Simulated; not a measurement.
## CuI: the effect of functional

Crystal: CuI.

```xyz
4
Lattice="4.1173 0.0000 0.0000 0.0000 4.1173 0.0000 0.0000 0.0000 6.5948" Properties=species:S:1:pos:R:3 pbc="T T T"
I     0.0000    2.0586    4.9002
I     2.0586    0.0000    1.6946
Cu    0.0000    0.0000    0.0000
Cu    2.0586    2.0586    0.0000
```

Measurements of this composition are mostly on another form, of space group No. 216.

The cell isn't the ideal one: volume scaled by 1.02.

Alike in all runs:

* Program: an electronic-structure code
* Task: single point
* Potentials or basis: all-electron LAPW, scalar-relativistic
* Cutoff: 251 eV (chosen from the basis error)
* Basis error allowed: 0.002 eV/atom
* k mesh: 7 × 7 × 4
* Occupations: fermi-dirac, width 0.05 eV
* Spin: no spin polarisation

```tsv
functional	gap on the mesh (eV)	pressure (GPa)	largest force (eV/Å)
LDA	?	?	?
PBEsol	1.46	-2.4	0.39
r2SCAN	2.05	-0.7	0.17
```

Question: What does the run with functional LDA give?

Answer: gap on the mesh 1.38 eV; pressure -4.3 GPa; largest force 0.64 eV/Å.

Caveats: spin-orbit coupling is left out, which moves the levels of the heavy elements; this functional lacks dispersion, which binds the layers, so the pressure and a relaxed spacing across them are unreliable (some runs).

Wall time of the runs with 4 atoms in the input: PBEsol single point, 12 s; LDA single point, 12 s; r2SCAN single point, 17 s. They ran on 2 threads of Intel Xeon 6975P-C (Granite Rapids). Each time covers all that its run computed. The hosts were shared, so the times are rough. The program was a development build.
